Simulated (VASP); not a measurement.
Input of a VASP 6.6.1 run:

Contents of INCAR:

```
PREC = Accurate ; ENCUT = 600
EDIFF = 1E-6 ; ISMEAR = 0
SIGMA = 0.02 ; LREAL = F
LASPH = T ; NELM = 100
ALGO = Normal ; ISIF = 4
LWAVE = F ; LCHARG = F
GGA = PE ; IVDW = 12
IBRION = 2 ; NSW = 50
EDIFFG = -0.01
```

The input KPOINTS:

```
Automatic mesh
0
Gamma
  9 9 4
```

Contents of POSCAR:

```
MgBr2
1.0
    3.7008865629      0.0000000000      0.0000000000
   -1.8504432815      3.2050617800      0.0000000000
    0.0000000000      0.0000000000      5.8848211405
Mg Br
1 2
Direct
    0.0000000000      0.0000000000      0.0000000000
    0.3333333333      0.6666666667      0.2539525471
    0.6666666667      0.3333333333      0.7460474529
```

Potentials or basis: VASP PAW PBE potentials, release 64 (Mg, Br).

Run with:

```sh
$ cat potpaw_PBE.64/Mg/POTCAR potpaw_PBE.64/Br/POTCAR > POTCAR
$ mpirun -np 1 vasp_std > vasp.out
```

(1) Estimate the band gap on the k mesh.

(2) Estimate the dispersion energy per atom.

Results:

(1) 4.48 eV, direct.

(2) -0.299 eV.

The PBE+D3(BJ) cell relaxation behind this (3 atoms in its input) took 60 s (wall time) on one MPI rank of Intel Xeon Platinum 8488C (Sapphire Rapids). The host was shared, so the time is rough.
